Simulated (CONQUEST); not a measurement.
AlGaP2:

```xyz
4
Lattice="3.8655 0.0000 0.0000 0.0000 3.8655 0.0000 0.0000 0.0000 5.4556" Properties=species:S:1:pos:R:3 pbc="T T T"
Ga    0.0000    0.0000    0.0000
P     0.0000    1.9327    1.3660
P     1.9327    0.0000    4.0896
Al    1.9327    1.9327    2.7278
```

The cell comes from a database or a generator and needn't be the stable form of this composition.

* Program: CONQUEST 1.3
* Task: single point
* Functional: PBE
* Potentials or basis: PseudoDojo NC PBE, DZP, grid cutoff 120 Ha
* k mesh: 7 × 7 × 5
* Occupations: fermi-dirac, width 0.05 eV
* Spin: no spin polarisation

On this cell: pressure 2.9 GPa; largest force 0.042 eV/Å; band gap on the k mesh 1.57 eV, indirect (least direct gap 1.63 eV).

The same run follows on a disturbed copy (atoms moved at random, drawn with an rms of 0.05 Å):

```
Ga P Al
1.0
     3.86549    0.00000    0.00000
     0.00000    3.86549    0.00000
     0.00000    0.00000    5.45561
Ga P Al
1 2 1
Direct
  0.00798 0.00710 0.99293
  0.98765 0.49866 0.25025
  0.50785 0.99556 0.74776
  0.50636 0.50500 0.50115
```

Q: What does the disturbed cell give?

A: The energy moves by +13.3 meV/atom; pressure 3.1 GPa; largest force 0.918 eV/Å; band gap on the k mesh 1.40 eV, indirect (least direct gap 1.52 eV).

Forces on the atoms (eV/Å):
```
Ga  -0.075 -0.295  0.471
P    0.852  0.281 -0.195
P   -0.054  0.417 -0.055
Al  -0.718 -0.414 -0.221
```

Stress tensor (GPa, compression positive):
```
 3.48 -0.03 -1.23
-0.03  2.66  1.15
-1.23  1.15  3.15
```

Caveats: an odd mesh through Γ misses points on the zone boundary, where band edges often lie; the basis of atomic orbitals isn't converged, which shifts pressures, moduli and gaps.

Time and hardware: of two timed runs behind this (PBE single point), the shorter took 52 s of wall time and the longer 55 s, on one thread of AMD EPYC 9R14 (Zen 4). Launch command: `Conquest`. The hosts were shared, so the times are rough.
